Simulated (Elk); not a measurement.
# Ru (P6_3/mmc) in Elk: tuning mixer

Aim: find the choice of mixer that runs Ru fastest, at PBE. This setting moves, with any that are tied to it; all else stays.

Program: Elk 11.2.3 (patched build). These are calculated values, not measurements. Logs are shortened: lines on timing, memory, paths and dates and some standing lists are left out, and cuts for length are marked.

## Step 1: The crystal as given

It takes space group P6_3/mmc (No. 194, hexagonal). The conventional cell has a = 2.706 Å, b = 2.706 Å, c = 4.282 Å, α = 90.00°, β = 90.00°, γ = 120.00°. Ru (site symmetry -6m2) has 12 Ru at 2.65 to 2.71 Å as nearest neighbours.

## Step 2: With mixer Broyden

elk.in

```
tasks
  0

xctype
  20

rgkmax
  8.0

gmaxvr
  14.0

lmaxapw
  9

lmaxo
  8

nrmtscf
  1.5

nempty
  8

epspot
  1e-06

epsengy
  1e-05

maxscl
  80

stype
  3

swidth
  0.001837466

mixtype
  3

tforce
  .true.

sppath
  './'

avec
  5.11322094801 0.00000000000 0.00000000000
  -2.55661047401 4.42817923622 0.00000000000
  0.00000000000 0.00000000000 8.09161829304

atoms
  1
  'Ru.in'
  2
  0.6666666667 0.3333333333 0.7500000000   0.000 0.000 0.000
  0.3333333333 0.6666666667 0.2500000000   0.000 0.000 0.000

ngridk
  11 11 6
```

Ru.in

```
 'Ru'                                       : spsymb
 'ruthenium'                                : spname
  -44.0000                                  : spzn
   184239.3393                              : spmass
  0.301511E-06    2.3900    45.0592    600    : rminsp, rmt, rmaxsp, nrmt
  15                                        : nstsp
   1   0   1   2.00000  T                   : nsp, lsp, ksp, occsp, spcore
   2   0   1   2.00000  T
   2   1   1   2.00000  T
   2   1   2   4.00000  T
   3   0   1   2.00000  T
   3   1   1   2.00000  T
   3   1   2   4.00000  T
   3   2   2   4.00000  T
   3   2   3   6.00000  T
   4   0   1   2.00000  F
   4   1   1   2.00000  F
   4   1   2   4.00000  F
   4   2   2   4.00000  F
   4   2   3   3.00000  F
   5   0   1   1.00000  F
   1                                        : apword
    0.1500   0  F                           : apwe0, apwdm, apwve
   0                                        : nlx
   6                                        : nlorb
   0   2                                    : lorbl, lorbord
    0.1500   0  F                           : lorbe0, lorbdm, lorbve
    0.1500   1  F
   1   2                                    : lorbl, lorbord
    0.1500   0  F                           : lorbe0, lorbdm, lorbve
    0.1500   1  F
   2   2                                    : lorbl, lorbord
    0.1500   0  F                           : lorbe0, lorbdm, lorbve
    0.1500   1  F
   0   2                                    : lorbl, lorbord
    0.1500   0  F                           : lorbe0, lorbdm, lorbve
   -2.8048   0  T
   1   2                                    : lorbl, lorbord
    0.1500   0  F                           : lorbe0, lorbdm, lorbve
   -1.6670   0  T
   2   2                                    : lorbl, lorbord
    0.1500   0  F                           : lorbe0, lorbdm, lorbve
   -0.1922   0  T
```

Potentials or basis: APW+lo.

Run with:

```
OMP_NUM_THREADS=16 elk
```

Run time: 7.3 s. Hardware: 16 threads of Arm Neoverse N1, host not shared; peak memory 0.23 GiB.

The run converged. Its results:

- Free energy: -246636.2438 eV
- Band gap on the k mesh: none (metal or under the smearing width)
- Density of states at the Fermi level: 2.08 states/eV per cell

## Step 3: With mixer Broyden, history 3

Changes to elk.in since step 2:

```diff
@@ -42,2 +42,5 @@
 
+mixsdb
+  3
+
 tforce
```

Ru.in is that of step 2.

Potentials or basis: APW+lo.

Run with:

```
OMP_NUM_THREADS=16 elk
```

Run time: 7.3 s. Hardware: 16 threads of Arm Neoverse N1, host not shared; peak memory 0.22 GiB.

The run converged. Its results:

```
Free energy                          : -246636.2438 eV
Band gap on the k mesh               : none (metal or under the smearing width)
Density of states at the Fermi level : 2.08 states/eV per cell
```

## Step 4: With mixer Broyden, history 10

Changes to elk.in since step 3:

```diff
@@ -43,3 +43,3 @@
 mixsdb
-  3
+  10
```

Ru.in is that of step 3.

Run with:

```
OMP_NUM_THREADS=16 elk
```

Run time: 7.7 s. Hardware: 16 threads of Arm Neoverse N1, host not shared; peak memory 0.23 GiB.

It converged, with:

```
Free energy                          : -246636.2438 eV
Band gap on the k mesh               : none (metal or under the smearing width)
Density of states at the Fermi level : 2.08 states/eV per cell
```

## Step 5: With mixer adaptive linear

Changes to elk.in since step 4:

```diff
@@ -40,6 +40,3 @@
 mixtype
-  3
-
-mixsdb
-  10
+  1
```

Ru.in is that of step 4.

Run with:

```
OMP_NUM_THREADS=16 elk
```

Run time: 9.7 s. Hardware: 16 threads of Arm Neoverse N1, host not shared; peak memory 0.22 GiB.

Results (log left out):

| Quantity | Value |
| --- | --- |
| Free energy | -246636.2438 eV |
| Band gap on the k mesh | none (metal or under the smearing width) |
| Density of states at the Fermi level | 2.08 states/eV per cell |

## Step 6: With mixer adaptive linear, beta0 0.2

Changes to elk.in since step 5:

```diff
@@ -42,2 +42,5 @@
 
+beta0
+  0.2
+
 tforce
```

Ru.in is that of step 5.

Potentials or basis: APW+lo.

Run with:

```
OMP_NUM_THREADS=16 elk
```

Wall time 8.1 s (16 threads of Arm Neoverse N1, host not shared); peak memory 0.22 GiB.

Results (log left out):

| Quantity | Value |
| --- | --- |
| Free energy | -246636.2437 eV |
| Band gap on the k mesh | none (metal or under the smearing width) |
| Density of states at the Fermi level | 2.08 states/eV per cell |

## Step 7: With mixer linear 0.1

Changes to elk.in since step 6:

```diff
@@ -40,6 +40,6 @@
 mixtype
-  1
+  0
 
 beta0
-  0.2
+  0.1
```

Ru.in is that of step 6.

Run with:

```
OMP_NUM_THREADS=16 elk
```

It took 32 s on 16 threads of Arm Neoverse N1, host not shared; peak memory 0.22 GiB.

No converged result was reached.

## Step 8: With mixer linear 0.3

Changes to elk.in since step 7:

```diff
@@ -43,3 +43,3 @@
 beta0
-  0.1
+  0.3
```

Ru.in is that of step 7.

Run with:

```
OMP_NUM_THREADS=16 elk
```

Run time: 16 s. Hardware: 16 threads of Arm Neoverse N1, host not shared; peak memory 0.22 GiB.

The run converged. Its results:

```yaml
Free_energy: -246636.2440 eV
Band_gap_on_the_k_mesh: none (metal or under the smearing width)
Density_of_states_at_the_Fermi_level: 2.08 states/eV per cell
```

## Step 9: With mixer Broyden on the density

Changes to elk.in since step 8:

```diff
@@ -40,6 +40,6 @@
 mixtype
-  0
+  3
 
-beta0
-  0.3
+mixrho
+  .true.
```

Ru.in is that of step 8.

Potentials or basis: APW+lo.

Run with:

```
OMP_NUM_THREADS=16 elk
```

INFO.OUT:

```text
┌─────────────────────────┐
│ Elk code version 11.2.3 │
└─────────────────────────┘

All units are atomic (Hartree, Bohr, etc.)

┌─────────────────────────────────────────────────┐
│ Ground-state run starting from atomic densities │
└─────────────────────────────────────────────────┘

Lattice vectors :
   5.113220948       0.000000000       0.000000000
  -2.556610474       4.428179236       0.000000000
   0.000000000       0.000000000       8.091618293

Reciprocal lattice vectors :
   1.228811618      0.7094547185      -0.000000000
   0.000000000       1.418909437       0.000000000
   0.000000000      -0.000000000      0.7765054010

Unit cell volume      :    183.2125158
Brillouin zone volume :    1.353893387

Muffin-tin inner radius fraction :   0.1000000000E-01

Nuclei treated as point charges

Species : 1 (Ru)
 parameters loaded from : Ru.in
 name : ruthenium
 nuclear charge    :   -44.00000000
 electronic charge :    44.00000000
 atomic mass :    184239.3393
 muffin-tin radius :    2.390000000
 number of radial points in muffin-tin :    897
 inner part over the whole radius :   0.9869862716E-02
 number on inner part of muffin-tin    :    643
 approximate nuclear radius :   0.8462081736E-04
 number of mesh points to nuclear radius :    333
 atomic positions (lattice), magnetic fields (Cartesian) :
  1 :   0.16666667  0.33333333  0.25000000    0.00000000  0.00000000  0.00000000
  2 :  -0.16666667 -0.33333333 -0.25000000    0.00000000  0.00000000  0.00000000

Total number of atoms per unit cell :    2
Total muffin-tin volume :    114.3700492
 ratio of muffin-tin to unit cell volume :   0.6242480143

Spin treatment :
 spin-unpolarised

Number of Bravais lattice symmetries :   24
Number of crystal symmetries         :   24
Crystal has inversion symmetry
Real symmetric eigensolver will be used

k-point grid :     11    11     6
k-point offset :    0.000000000       0.000000000       0.000000000
k-point set is reduced with full crystal symmetry group
Total number of k-points :       64

Muffin-tin radius times maximum |G+k| :    8.000000000
 using average radius
[... 54 lines left out ...]
Energies :
 Fermi                       :     0.32773091085291
 sum of occupied eigenvalues :     -5404.6471099229
 electron kinetic            :      9420.9167972911
 core electron kinetic       :      9169.0705015047
 Coulomb                     :     -18216.759785901
 Coulomb potential           :     -14476.128774951
 nuclear-nuclear             :     -1240.1910613307
 electron-nuclear            :     -19534.889177833
 Madelung                    :     -10978.695398425
 xc potential                :     -349.43513226293
 exchange                    :     -263.21307428853
 correlation                 :     -4.7007865324924
 electron entropic           :    -0.57485231876254E-03
 total energy                :     -9063.7574242829
[... 9 lines left out ...]
Charges :
 core                        :    56.00000000
 valence                     :    32.00000000
 interstitial                :    3.634958741
 muffin-tins (core leakage)
  species : 1 (Ru)
   atom 1                    :    42.18252063     ( -0.8880366806E-06)
   atom 2                    :    42.18252063     ( -0.8880366806E-06)
 total in muffin-tins        :    84.36504126
 total calculated charge     :    87.99939148
 total charge                :    88.00000000
 error                       :   0.6085240610E-03

┌─────────────────┐
│ Loop number : 2 │
└─────────────────┘

Energies :
 Fermi                       :     0.32874983384555
 sum of occupied eigenvalues :     -5404.6774179572
 electron kinetic            :      9420.0592791345
 core electron kinetic       :      9164.8220332117
 Coulomb                     :     -18222.879158205
 Coulomb potential           :     -14475.427880489
 nuclear-nuclear             :     -1240.1910613307
 electron-nuclear            :     -19538.643525980
 Madelung                    :     -10985.165217961
 xc potential                :     -349.30881660217
 exchange                    :     -263.15835704535
 correlation                 :     -4.7037664801664
 electron entropic           :    -0.57824437272850E-03
 total energy                :     -9070.6825808407
[... 9 lines left out ...]
Charges :
 core                        :    56.00000000
 valence                     :    32.00000000
 interstitial                :    3.624282287
 muffin-tins (core leakage)
  species : 1 (Ru)
   atom 1                    :    42.18785886     ( -0.8884911900E-06)
   atom 2                    :    42.18785886     ( -0.8884911900E-06)
 total in muffin-tins        :    84.37571771
 total calculated charge     :    87.99939096
 total charge                :    88.00000000
 error                       :   0.6090351240E-03

RMS change in Kohn-Sham potential (target) :    233.2474725     (  0.1000000000E-05)
Absolute change in total energy (target)   :    6.925156558     (  0.1000000000E-04)

[... 12 loops left out; their totals and residuals stand in TOTENERGY.OUT and RMSDVS.OUT ...]

┌──────────────────┐
│ Loop number : 15 │
└──────────────────┘

Energies :
 Fermi                       :     0.49298804723578
 sum of occupied eigenvalues :     -5393.3616287810
 electron kinetic            :      9430.0541390076
 core electron kinetic       :      9168.7263207574
 Coulomb                     :     -18226.054104247
 Coulomb potential           :     -14474.312005484
 nuclear-nuclear             :     -1240.1910613307
 electron-nuclear            :     -19537.177273193
 Madelung                    :     -10988.898101505
 xc potential                :     -349.10376230414
 exchange                    :     -263.02197782063
 correlation                 :     -4.6922102437659
 electron entropic           :    -0.61847041885985E-03
 total energy                :     -9063.7147717746
[... 9 lines left out ...]
Charges :
 core                        :    56.00000000
 valence                     :    32.00000000
 interstitial                :    3.185824011
 muffin-tins (core leakage)
  species : 1 (Ru)
   atom 1                    :    42.40708799     ( -0.9025902656E-06)
   atom 2                    :    42.40708799     ( -0.9025902656E-06)
 total in muffin-tins        :    84.81417599
 total calculated charge     :    87.99937352
 total charge                :    88.00000000
 error                       :   0.6264768251E-03

RMS change in Kohn-Sham potential (target) :   0.7453887531E-06 (  0.1000000000E-05)
Absolute change in total energy (target)   :   0.4440937118E-05 (  0.1000000000E-04)

Convergence targets achieved

┌──────────────────┐
│ Loop number : 16 │
└──────────────────┘

Energies :
 Fermi                       :     0.49298794350373
 sum of occupied eigenvalues :     -5393.3616400581
 electron kinetic            :      9430.0541288205
 core electron kinetic       :      9168.7263137909
 Coulomb                     :     -18226.054104431
 Coulomb potential           :     -14474.312006546
 nuclear-nuclear             :     -1240.1910613307
 electron-nuclear            :     -19537.177273201
 Madelung                    :     -10988.898101157
 xc potential                :     -349.10376233238
 exchange                    :     -263.02197784129
 correlation                 :     -4.6922102582149
 electron entropic           :    -0.61847043280170E-03
 total energy                :     -9063.7147821800
[... 9 lines left out ...]
Charges :
 core                        :    56.00000000
 valence                     :    32.00000000
 interstitial                :    3.185824179
 muffin-tins (core leakage)
  species : 1 (Ru)
   atom 1                    :    42.40708791     ( -0.9025880878E-06)
   atom 2                    :    42.40708791     ( -0.9025880878E-06)
 total in muffin-tins        :    84.81417582
 total calculated charge     :    87.99937352
 total charge                :    88.00000000
 error                       :   0.6264768306E-03

┌──────────────────────────────┐
│ Self-consistent loop stopped │
└──────────────────────────────┘

Wrote STATE.OUT

Warning : forces can be off the total's slope at a low rgkmax or by a GGA

Forces :
 species :    1 (Ru)
  atom :    1
   Hellmann-Feynman          :    -0.00000000   -0.00000000    0.00000000
   IBS                       :     0.00000000    0.00000000    0.00000000
   total force               :    -0.00000000   -0.00000000    0.00000000
   total magnitude           :     0.00000000
  atom :    2
   Hellmann-Feynman          :    -0.00000000    0.00000000    0.00000000
   IBS                       :     0.00000000   -0.00000000    0.00000000
   total force               :     0.00000000    0.00000000    0.00000000
   total magnitude           :     0.00000000
```

EQATOMS.OUT:

```text
Species :    1 (Ru)
 atom    1 is equivalent to atom(s)
   1   2
 atom    2 is equivalent to atom(s)
   1   2
```

It took 6.9 s on 16 threads of Arm Neoverse N1, host not shared; peak memory 0.23 GiB.

What came out:

| Property | Result |
| --- | --- |
| Free energy | -246636.2438 eV |
| Band gap on the k mesh | none (metal or under the smearing width) |
| Density of states at the Fermi level | 2.08 states/eV per cell |

## Step 10: Summary

```
                     mixer  energy less the last converged row (meV/atom)  SCF cycles  wall time (s)  peak memory (GiB)
                   Broyden                                          -0.01          17            7.3               0.23
        Broyden, history 3                                          -0.01          17            7.3               0.22
       Broyden, history 10                                          -0.01          18            7.7               0.23
           adaptive linear                                           0.00          23            9.7               0.22
adaptive linear, beta0 0.2                                           0.01          19            8.1               0.22
                linear 0.1                                  not converged           -              -                  -
                linear 0.3                                          -0.12          39             16               0.22
    Broyden on the density                                           0.00          16            6.9               0.23
```

Fastest here: Broyden on the density (6.9 s), level within noise with Broyden, Broyden, history 3, Broyden, history 10, adaptive linear, beta0 0.2; slowest of those that converged: linear 0.3 (16 s). These are single runs, one after another on one machine, so differences under about a fifth mean little.

Caveats: with lmaxo under 10 this program's forces and energies of distorted or low-symmetry cells aren't converged.
